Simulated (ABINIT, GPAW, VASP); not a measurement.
## KRuN: programs and potentials compared

```
CELL_PARAMETERS angstrom
2.84110 -1.64553 0.00000
2.84110 1.64553 0.00000
-1.89152 0.00000 5.60289
ATOMIC_POSITIONS crystal
Ru 0.42294 0.42294 0.54549
K 0.92771 0.92771 0.05918
N 0.73135 0.73135 0.46833
```

The cell comes from a database or a generator and needn't be the stable form of this composition.

Alike in all runs: task single point; functional PBE; k mesh 9 × 9 × 5; occupations fermi-dirac, width 0.05 eV; no spin polarisation; no spin-orbit coupling. Pressure is positive in compression and, in plane waves, holds the error of the finite cutoff.

| program and potentials | plane-wave cutoff (eV) | notes | pressure (GPa) | largest force (eV/Å) |
| --- | --- | --- | --- | --- |
| ABINIT, JTH PAW PBE v2.0 | 707 | 10 valence electrons an atom on average | -1.24 | 0.200 |
| VASP, PBE PAW files K_sv, N, Ru_pv, 520 eV | 520 | 9.33 valence electrons an atom on average | -0.93 | 0.164 |
| GPAW, GPAW PAW data sets (gpaw-data 1.2.1) | 800 | 10 valence electrons an atom on average | -1.43 | 0.150 |

Force on atom 3 (N), eV/Å:

```
                    program and potentials       x      y      z
                  ABINIT, JTH PAW PBE v2.0  -0.021  0.000  0.199
VASP, PBE PAW files K_sv, N, Ru_pv, 520 eV  -0.022  0.000  0.163
GPAW, GPAW PAW data sets (gpaw-data 1.2.1)  -0.021  0.000  0.148
```

The pressure spans -1.43 (GPAW, GPAW PAW data sets (gpaw-data 1.2.1)) to -0.93 GPa (VASP, PBE PAW files K_sv, N, Ru_pv, 520 eV).

Differences between rows come from potentials, basis sets and numerical settings, since the functional is the same but for its coding. Runs on potential files found faulty are left out.

Wall-clock times with 3 atoms in the input: PBE single point in GPAW, 5.5 min on one thread of Arm Neoverse N1. The times give a sense of scale. The hosts were shared, so the times are rough.
